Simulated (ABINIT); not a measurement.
# NbRh (P4/mmm) in ABINIT: convergence with cutoff

Aim: find how far cutoff must go before the results for NbRh settle, at LDA. This setting moves, with any that are tied to it; all else stays.

All numbers are computed with ABINIT 10.8.3 (patched build); they aren't measurements. Logs are shortened: lines on timing, memory, paths and dates and some standing lists are left out, and cuts for length are marked. The log counts tension as positive stress, the text compression.

**1. The structure**

Symmetry: P4/mmm, No. 123, tetragonal system. Conventional cell: a = 2.842 Å, b = 2.842 Å, c = 3.809 Å, α = 90.00°, β = 90.00°, γ = 90.00°. Rh (site symmetry 4/mmm) has 8 Nb at 2.77 Å and 4 Rh at 2.84 Å as nearest neighbours. Around Nb (site symmetry 4/mmm) lie 8 Rh at 2.77 Å and 4 Nb at 2.84 Å.

**2. With cutoff 18.5 Ha**

File run.abi:

```
pp_dirpath "./"
pseudos "Rh.upf, Nb.upf"

acell 2.842 2.842 3.809 Angstrom
rprim
     1.0000000000     0.0000000000     0.0000000000
     0.0000000000     1.0000000000     0.0000000000
     0.0000000000     0.0000000000     1.0000000000
ntypat 2
znucl 45 41
natom 2
typat 1 2
xred
     0.5000000000     0.5000000000     0.5000000000
     0.0000000000     0.0000000000     0.0000000000

ecut 18.5

kptopt 1
ngkpt 9 9 7
nshiftk 1
shiftk 0.0 0.0 0.0

ixc 7

nband 19
occopt 3
tsmear 0.05 eV

nstep 100
tolvrs 1.0e-10

iomode 3
prtwf 0
prtden 0
prteig 0
prtebands 0
enunit 1
```

Potentials or basis: PseudoDojo NC SR LDA v0.4.1 standard.

The run is started by

```sh
$ abinit run.abi > log 2>&1
```

It took 29 s on 1 thread of Arm Neoverse V1, shared host; peak memory 0.07 GiB.

Results (log left out):

```yaml
Free_energy: -4877.9517 eV
Band_gap_on_the_k_mesh: none (metal or under the smearing width)
Valence_electrons_inside_the_program's_atomic_spheres: Rh 14.03; Nb 9.40
```

**3. With cutoff 23 Ha**

Changes to run.abi since step 2:

```diff
@@ -16,3 +16,3 @@
 
-ecut 18.5
+ecut 23.0
```

Potentials or basis: PseudoDojo NC SR LDA v0.4.1 standard.

The run is started by

```sh
$ abinit run.abi > log 2>&1
```

Wall time 36 s (1 thread of Arm Neoverse V1, shared host); peak memory 0.07 GiB.

Results (log left out):

```
Free energy                                           : -4885.8783 eV
Band gap on the k mesh                                : none (metal or under the smearing width)
Valence electrons inside the program's atomic spheres : Rh 14.07; Nb 9.39
```

**4. With cutoff 27.5 Ha**

Changes to run.abi since step 3:

```diff
@@ -16,3 +16,3 @@
 
-ecut 23.0
+ecut 27.5
```

The run is started by

```sh
$ abinit run.abi > log 2>&1
```

Run time: 54 s. Hardware: 1 thread of Arm Neoverse V1, shared host; peak memory 0.08 GiB.

Results (log left out):

| Quantity | Value |
| --- | --- |
| Free energy | -4888.7443 eV |
| Band gap on the k mesh | none (metal or under the smearing width) |
| Valence electrons inside the program's atomic spheres | Rh 14.11; Nb 9.40 |

**5. With cutoff 32 Ha**

Changes to run.abi since step 4:

```diff
@@ -16,3 +16,3 @@
 
-ecut 27.5
+ecut 32.0
```

The run is started by

```sh
$ abinit run.abi > log 2>&1
```

It took 70 s on 1 thread of Arm Neoverse V1, shared host; peak memory 0.09 GiB.

Results (log left out):

```yaml
Free_energy: -4889.6284 eV
Band_gap_on_the_k_mesh: none (metal or under the smearing width)
Valence_electrons_inside_the_program's_atomic_spheres: Rh 14.07; Nb 9.39
```

**6. With cutoff 39 Ha**

Changes to run.abi since step 5:

```diff
@@ -16,3 +16,3 @@
 
-ecut 32.0
+ecut 39.0
```

Potentials or basis: PseudoDojo NC SR LDA v0.4.1 standard.

The run is started by

```sh
$ abinit run.abi > log 2>&1
```

Run time: 90 s. Hardware: 1 thread of Arm Neoverse V1, shared host; peak memory 0.1 GiB.

Results (log left out):

- Free energy: -4889.8855 eV
- Band gap on the k mesh: none (metal or under the smearing width)
- Valence electrons inside the program's atomic spheres: Rh 14.10; Nb 9.42

**7. With cutoff 46 Ha**

Changes to run.abi since step 6:

```diff
@@ -16,3 +16,3 @@
 
-ecut 39.0
+ecut 46.0
```

The run is started by

```sh
$ abinit run.abi > log 2>&1
```

It took 2 min on 1 thread of Arm Neoverse V1, shared host; peak memory 0.11 GiB.

Results (log left out):

- Free energy: -4889.8992 eV
- Pressure: -5.8 GPa
- Band gap on the k mesh: none (metal or under the smearing width)
- Valence electrons inside the program's atomic spheres: Rh 14.09; Nb 9.42

**8. With cutoff 53 Ha**

Changes to run.abi since step 7:

```diff
@@ -16,3 +16,3 @@
 
-ecut 46.0
+ecut 53.0
```

The run is started by

```sh
$ abinit run.abi > log 2>&1
```

Run time: 2.3 min. Hardware: 1 thread of Arm Neoverse V1, shared host; peak memory 0.13 GiB.

It converged, with:

```
Free energy                                           : -4889.8997 eV
Pressure                                              : -5.8 GPa
Band gap on the k mesh                                : none (metal or under the smearing width)
Valence electrons inside the program's atomic spheres : Rh 14.09; Nb 9.41
```

**9. With cutoff 62 Ha**

Changes to run.abi since step 8:

```diff
@@ -16,3 +16,3 @@
 
-ecut 53.0
+ecut 62.0
```

Potentials or basis: PseudoDojo NC SR LDA v0.4.1 standard.

The run is started by

```sh
$ abinit run.abi > log 2>&1
```

Wall time 3.3 min (1 thread of Arm Neoverse V1, shared host); peak memory 0.15 GiB.

The run converged. Its results:

- Free energy: -4889.9001 eV
- Pressure: -5.7 GPa
- Band gap on the k mesh: none (metal or under the smearing width)
- Valence electrons inside the program's atomic spheres: Rh 14.09; Nb 9.41

**10. With cutoff 73.5 Ha**

Changes to run.abi since step 9:

```diff
@@ -16,3 +16,3 @@
 
-ecut 62.0
+ecut 73.5
```

Potentials or basis: PseudoDojo NC SR LDA v0.4.1 standard.

The run is started by

```sh
$ abinit run.abi > log 2>&1
```

run.abo:

```text
.Version 10.8.3 of ABINIT
 Symmetries : space group P4/m m m (#123); Bravais tP (primitive tetrag.)
================================================================================
 Values of the parameters that define the memory need of the present run
     intxc =       0    ionmov =       0      iscf =       7    lmnmax =       6
     lnmax =       6     mgfft =      60  mpssoang =       3    mqgrid =    3001
     natom =       2  nloc_mem =       1    nspden =       1   nspinor =       1
    nsppol =       1      nsym =      16    n1xccc =    2501    ntypat =       2
    occopt =       3   xclevel =       1
       mpw =        6288          nfft =      121500          nkpt =          60
================================================================================
================================================================================

--------------------------------------------------------------------------------
------------- Echo of variables that govern the present computation ------------
--------------------------------------------------------------------------------
 -outvars: echo values of preprocessed input variables --------
            acell      5.3706016498E+00  5.3706016498E+00  7.1979668136E+00 Bohr
              amu      1.02905500E+02  9.29063800E+01
             ecut      7.35000000E+01 Hartree
           enunit           1
                       outvar_i_n : Printing only first  50 k-points.
              ixc           7
                       outvar_i_n : Printing only first  50 k-points.
         kptrlatt        9    0    0      0    9    0      0    0    7
          kptrlen      4.83354148E+01
            natom           2
            nband          19
            ngfft          45      45      60
             nkpt          60
            nstep         100
             nsym          16
           ntypat           2
                       prtocc : prtvol=0, do not print more k-points.
           occopt           3
           prtden           0
        prtebands           0
           prteig           0
            prtwf           0
          spgroup         123
           tolvrs      1.00000000E-10
           tsmear      1.83746611E-03 Hartree
            typat      1  2
                       outvars : Printing only first  50 k-points.
           xangst      1.4210000000E+00  1.4210000000E+00  1.9045000000E+00
                       0.0000000000E+00  0.0000000000E+00  0.0000000000E+00
            xcart      2.6853008249E+00  2.6853008249E+00  3.5989834068E+00
                       0.0000000000E+00  0.0000000000E+00  0.0000000000E+00
             xred      5.0000000000E-01  5.0000000000E-01  5.0000000000E-01
                       0.0000000000E+00  0.0000000000E+00  0.0000000000E+00
            znucl       45.00000   41.00000

================================================================================

 chkinp: Checking input parameters for consistency.

================================================================================
== DATASET  1 ==================================================================

[... 80 lines left out ...]
pressure_GPa:  -5.7561E+00
xred      :
- [  5.0000E-01,   5.0000E-01,   5.0000E-01, Rh]
- [  0.0000E+00,   0.0000E+00,   0.0000E+00, Nb]
cartesian_forces: # hartree/bohr
- [ -0.00000000E+00,  -0.00000000E+00,  -0.00000000E+00, ]
- [ -0.00000000E+00,  -0.00000000E+00,  -0.00000000E+00, ]
force_length_stats: {min:   0.00000000E+00, max:   0.00000000E+00, mean:   0.00000000E+00, }
...

 Integrated electronic density in atomic spheres:
 ------------------------------------------------
 Atom  Sphere_radius  Integrated_density
    1        2.00000         14.09854113
    2        2.00000          9.41041016
================================================================================

 ----iterations are completed or convergence reached----

 Mean square residual over all n,k,spin=   28.862E-07; max=  19.688E-04
 reduced coordinates (array xred) for    2 atoms
       0.500000000000      0.500000000000      0.500000000000
       0.000000000000      0.000000000000      0.000000000000
 rms dE/dt=  0.0000E+00; max dE/dt=  0.0000E+00; dE/dt below (all hartree)
    1       0.000000000000      0.000000000000      0.000000000000
    2       0.000000000000      0.000000000000      0.000000000000

 cartesian coordinates (angstrom) at end:
    1      1.42100000000000     1.42100000000000     1.90450000000000
    2      0.00000000000000     0.00000000000000     0.00000000000000

 cartesian forces (hartree/bohr) at end:
    1     -0.00000000000000    -0.00000000000000    -0.00000000000000
    2     -0.00000000000000    -0.00000000000000    -0.00000000000000
 frms,max,avg= 0.0000000E+00 0.0000000E+00   0.000E+00  0.000E+00  0.000E+00 h/b

 cartesian forces (eV/Angstrom) at end:
    1     -0.00000000000000    -0.00000000000000    -0.00000000000000
    2     -0.00000000000000    -0.00000000000000    -0.00000000000000
 frms,max,avg= 0.0000000E+00 0.0000000E+00   0.000E+00  0.000E+00  0.000E+00 e/A
 length scales=  5.370601649830  5.370601649830  7.197966813583 bohr
              =  2.842000000000  2.842000000000  3.809000000000 angstroms
 Fermi (or HOMO) energy (eV) =  15.72307   Average Vxc (eV)= -14.02648
 Eigenvalues (   eV  ) for nkpt=  60  k points:
 kpt#   1, nband= 19, wtk=  0.00176, kpt=  0.0000  0.0000  0.0000 (reduced coord)
 -62.58813  -38.97271  -30.61218  -30.41196  -30.41196  -15.10172  -14.57411  -14.57411
   8.61066   10.21669   10.69234   13.45944   13.45944   14.79635   15.04657   16.93457
  19.91715   19.92353   20.20840
 prteigrs : prtvol=0 or 1, do not print more k-points.

--- !EnergyTerms
iteration_state     : {dtset: 1, }
comment             : Components of total free energy in Hartree
kinetic             :  5.68538334572843E+01
hartree             :  2.84251241409455E+01
xc                  : -3.18953870485001E+01
Ewald energy        : -1.39530037140915E+02
psp_core            :  5.37688666086262E+00
local_psp           : -1.13637543086424E+02
non_local_psp       :  1.47070489390542E+01
internal            : -1.79700074077692E+02
'-kT*entropy'       : -4.53149359510516E-04
total_energy        : -1.79700527227052E+02
total_energy_eV     : -4.88990045498174E+03
band_energy         : -1.08520386209470E+01
...

 Cartesian components of stress tensor (hartree/bohr^3)
  sigma(1 1)=  2.34440088E-04  sigma(3 2)=  0.00000000E+00
  sigma(2 2)=  2.34440088E-04  sigma(3 1)=  0.00000000E+00
  sigma(3 3)=  1.18061246E-04  sigma(2 1)=  0.00000000E+00

-Cartesian components of stress tensor (GPa)         [Pressure= -5.7561E+00 GPa]
- sigma(1 1)=  6.89746552E+00  sigma(3 2)=  0.00000000E+00
- sigma(2 2)=  6.89746552E+00  sigma(3 1)=  0.00000000E+00
- sigma(3 3)=  3.47348178E+00  sigma(2 1)=  0.00000000E+00

== END DATASET(S) ==============================================================
================================================================================

 -outvars: echo values of variables after computation  --------
            acell      5.3706016498E+00  5.3706016498E+00  7.1979668136E+00 Bohr
           etotal     -1.7970052723E+02
            fcart     -0.0000000000E+00 -0.0000000000E+00 -0.0000000000E+00
                      -0.0000000000E+00 -0.0000000000E+00 -0.0000000000E+00
           strten      2.3444008795E-04  2.3444008795E-04  1.1806124608E-04
                       0.0000000000E+00  0.0000000000E+00  0.0000000000E+00
           xangst      1.4210000000E+00  1.4210000000E+00  1.9045000000E+00
                       0.0000000000E+00  0.0000000000E+00  0.0000000000E+00
             xred      5.0000000000E-01  5.0000000000E-01  5.0000000000E-01
                       0.0000000000E+00  0.0000000000E+00  0.0000000000E+00
 Calculation completed.
```

Run time: 4.4 min. Hardware: 1 thread of Arm Neoverse V1, shared host; peak memory 0.19 GiB.

Results:

| Quantity | Value |
| --- | --- |
| Free energy | -4889.9005 eV |
| Pressure | -5.8 GPa |
| Band gap on the k mesh | none (metal or under the smearing width) |
| Valence electrons inside the program's atomic spheres | Rh 14.10; Nb 9.41 |

**11. The series at a glance**

| cutoff | energy less the tightest run, at zero smearing (meV/atom) | SCF cycles | CPU time (s) | peak memory (GiB) |
| --- | --- | --- | --- | --- |
| 18.5 Ha | 5974.37 | 10 | 29 | 0.07 |
| 23 Ha | 2011.04 | 10 | 36 | 0.07 |
| 27.5 Ha | 578.07 | 11 | 54 | 0.08 |
| 32 Ha | 136.00 | 11 | 70 | 0.09 |
| 39 Ha | 7.46 | 11 | 90 | 0.1 |
| 46 Ha | 0.64 | 11 | 120 | 0.11 |
| 53 Ha | 0.38 | 11 | 140 | 0.13 |
| 62 Ha | 0.17 | 12 | 200 | 0.15 |
| 73.5 Ha | 0.00 | 11 | 260 | 0.19 |

Against the tightest run, the energy stays within 1 meV/atom from 46 Ha on. The tightest run that finished is the yardstick and may itself not be fully converged.
